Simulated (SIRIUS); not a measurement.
HgS, 2 atoms in the cell. The structure is cubic, space group Fm-3m (No. 225). The conventional cell has a = 5.582 Å, b = 5.582 Å, c = 5.582 Å, α = 90.00°, β = 90.00°, γ = 90.00°. Hg (site symmetry m-3m) is surrounded by 6 S at 2.79 Å. S (site symmetry m-3m) has 6 Hg at 2.79 Å as nearest neighbours. Measurements of this composition are mostly on another form, of space group No. 152.

- Program: SIRIUS 7.12.0
- Task: band structure
- Functional: PBE
- Potentials or basis: all-electron FP-LAPW (ZORA valence)
- Cutoff: 158 eV
- Basis: apw+lo standard
- k mesh: 8 × 8 × 8
- Occupations: fermi-dirac, width 0.05 eV
- Spin: no spin polarisation
- Muffin tin radii: Hg 2.65, S 2.29 bohr
- Basis cutoff (gk_cutoff): 3.41 1/bohr
- Cutoff of density and potential (pw_cutoff): 20 1/bohr
- lmax of the basis: 11
- lmax of density and potential: 8
- Valence relativity: zora
- Core states: Hg 1s2s2p3s3p3d4s4p4d, S 1s2s
- Local orbitals (radial functions): Hg 17, S 11
- Reference energy of the basis: 0.16 Ha
- Smallest sphere radius times basis cutoff: 7.81
- Core relativity: dirac
- Start of the SCF: LDA density

Potentials or basis: all-electron FP-LAPW (ZORA valence), apw+lo standard.

The run is started by

```bash
$ OMP_NUM_THREADS=1 sirius.scf --input=sirius_start.json --output=start.json
$ OMP_NUM_THREADS=1 sirius.scf --input=sirius.json --output=output.json --task=1
$ OMP_NUM_THREADS=1 sirius.scf --input=sirius_bands.json --output=bands_out.json --task=2
```

Hardware: 1 thread of Arm Neoverse V2, with other jobs on the host.

Q: How long does it take, and how much memory?

A: Run time: 89 s on 1 thread of Arm Neoverse V2, with other jobs on the host, peak memory 0.48 GiB. Counts: scf iterations 12, k points 29, plane waves 181, basis 295, bands 30.
